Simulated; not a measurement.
BP: a sublattice moved along a line

The calculation used DFT PBE, scalar-relativistic, plane waves, PAW. Cutoff 420 eV, Γ-centred 12×12×6 k-points, Gaussian smearing of 0.05 eV. No spin polarisation. Energies are free energies at this smearing, counted from the undisturbed cell; pressure is positive in compression.

Zero of the scan (as given, not relaxed at this level; it stands at 1.7 GPa; this wurtzite form isn't the usual structure):

```
B P
1.0
     3.18832    0.00000    0.00000
    -1.59416    2.76116    0.00000
     0.00000    0.00000    5.29007
B P
2 2
Direct
  0.66667 0.33333 0.50041
  0.33333 0.66667 0.00041
  0.66667 0.33333 0.87459
  0.33333 0.66667 0.37459
```

Every P atom is moved by x along the Cartesian unit vector (0.000, 0.000, 1.000); the cell and all other atoms stay fixed.

```
  x (Å)  ΔE (meV/cell)
-0.5000         7414.8
-0.3750         3661.4
-0.2500         1461.9
-0.1250          328.7
 0.0000            0.0
 0.1250          252.5
 0.2500          843.2
 0.3750         1537.5
 0.4375         1865.9
 0.5000         2155.0
```

Problem. Predict the force along x on the moved atoms (eV/Å) at each point.

Solution.
| x (Å) | force along x on the moved atoms (eV/Å) |
| --- | --- |
| -0.5000 | 38.21 |
| -0.3750 | 22.98 |
| -0.2500 | 12.87 |
| -0.1250 | 5.57 |
| 0.0000 | -0.01 |
| 0.1250 | -3.72 |
| 0.2500 | -5.36 |
| 0.3750 | -5.52 |
| 0.4375 | -5.00 |
| 0.5000 | -4.14 |

Cost: 10 of the runs behind this (PBE single point; inputs of 4 atoms) took 3.1 to 8.7 s of wall time each (median 7.7 s), on 1 to 2 threads of Arm Neoverse V1 (where recorded). Some hosts were shared, so the times are rough. The program was a development build.
